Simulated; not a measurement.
**Debugging a calculation of InSb**

Someone meant to compute InSb with PBE, plane waves and PAW and wrote this input.

```yaml
crystal:
  lattice:
    - [1.2237469352, -2.1180959757, 0.0]
    - [1.2237469352, 2.1180959757, 0.0]
    - [0.0, 0.0, 4.0303696738]
  atoms:
    - { symbol: In, position: [0.33188154, 0.66811846, 0.48814893] }
    - { symbol: In, position: [0.66811846, 0.33188154, 0.98814893] }
    - { symbol: Sb, position: [0.33449833, 0.66550167, 0.86185107] }
    - { symbol: Sb, position: [0.66550167, 0.33449833, 0.36185107] }
basis:
  ecutwfc: 420
kpoints:
  mp_grid: { grid: [10, 10, 6] }
hamiltonian:
  xc: pbe
scf:
  occupations: { method: gaussian, width: 0.1 }
  max_iter: 94
output:
  forces: true
  stress: true
  eigenvalues: true
```

Command:

```bash
dft run input.yaml --threads 1 --pin off --max-ram 2560MiB --backend cpu --events-out ev --progress --plain --runs-dir out
```

Output, shortened (HF is the Harris–Foulkes energy, dr2 the density residual in eV):

```text
Pseudopotential: In, paw, valence charge 13, recommended cutoff 420 eV (normal)
Pseudopotential: Sb, paw, valence charge 15, recommended cutoff 420 eV (normal)
Crystal: 4 atoms, lattice volume = 20.894 Å³
Basis set: ecut = 420 eV, 391 PW (Γ), exchange–correlation on 36×36×54 points (8 copies of the dense FFT grid, shifted against one another)
Bands: 34, of which v1, the nominal top of the filled ones, is band 28 counted from 1 (27 counted from 0)
Symmetry: 4 space group operations
Space group: Cmc21 (ITA 36), of the structure as read, at distance tolerance 2.8e-5 Å
k-points: 124 of 600 (time reversal used)
Initial density: superposition of atomic densities, corrected by the library's trained network
SCF iter   1: HF=-23825.873703 eV  Δρ=3.87e-1  dr2=2.41e1
SCF iter   2: HF=-23810.883859 eV  Δρ=2.21e-1  dr2=7.51e0
SCF iter   3: HF=-23806.868486 eV  Δρ=5.53e-2  dr2=4.38e-1
SCF iter   4: HF=-23806.659524 eV  Δρ=5.90e-3  dr2=5.42e-3
SCF iter   5: HF=-23806.662051 eV  Δρ=2.80e-3  dr2=7.94e-4
SCF iter   6: HF=-23806.661781 eV  Δρ=3.89e-4  dr2=2.49e-5
SCF iter   7: HF=-23806.661781 eV  Δρ=1.04e-4  dr2=1.31e-6
SCF iter   8: F=-23806.661781 eV  HF=-23806.661781 eV  Δρ=1.18e-5  dr2=1.30e-8
SCF 1 converged in 8 iterations: F = -23806.661781 eV  dr2 = 1.30e-8
  Residual-converged pass: ⟨swp⟩=1.2  max |occ|·‖R‖ = 4.7e-6 eV (tolerance 6.7e-6 eV) dr2=1.30e-8  dr2_onsite=7.41e-9  max |Δocc| = 6.2e-10
SCF converged after 8 iterations
Free energy (F): -23806.661781 eV
E sigma→0 (E₀):  -23806.660136 eV
Entropy (-TS):   -0.003291 eV (-0.823 meV/atom)
Fermi energy:    69.324048 eV
--- Forces (eV/Å), atoms counted from 1 ---
  atom   1  In     0.00000000     0.55110012     5.75697936
  atom   2  In     0.00000000    -0.55110012     5.75697936
  atom   3  Sb     0.00000000    -0.93218232    -5.75702920
  atom   4  Sb     0.00000000     0.93218232    -5.75702920
--- Stress (GPa, compression-positive) ---
     4704.679898       0.000000       0.000000
        0.000000    4689.580462       0.000000
        0.000000       0.000000    4803.517568
  P = ⅓ Tr σ = 4732.5926 GPa (47325.926 kbar)
```

Problem. What is the cause?
A. Lattice vectors converted from bohr twice
B. No empty bands beside a smearing
C. A Hubbard U on a shell that the atom lacks
D. A charge on a gapped cell under fixed occupations
E. An atom listed twice

Solution. A. Every length is 0.529 of its true value, so the cell is crushed to 15 % of its volume. The cure is the vectors in angstrom.

Fix (which also takes the iteration limit of the reference run):

```diff
 crystal:
   lattice:
-    - [1.2237469352, -2.1180959757, 0.0]
-    - [1.2237469352, 2.1180959757, 0.0]
-    - [0.0, 0.0, 4.0303696738]
+    - [2.312547475, -4.002622895, 0.0]
+    - [2.312547475, 4.002622895, 0.0]
+    - [0.0, 0.0, 7.6162979]
 scf:
-  max_iter: 94
```

With the mended input the run converges and gives a largest force of 0.013 eV/Å, a pressure of 1.40 GPa. The faulty run's energy lay 89.61 eV per atom higher.

The mended run took 52 s on 1 thread of Intel(R) Xeon(R) Processor @ 2.70GHz, with other jobs on the host, peak memory 0.68 GiB.

This wurtzite form isn't the usual stable structure of the compound.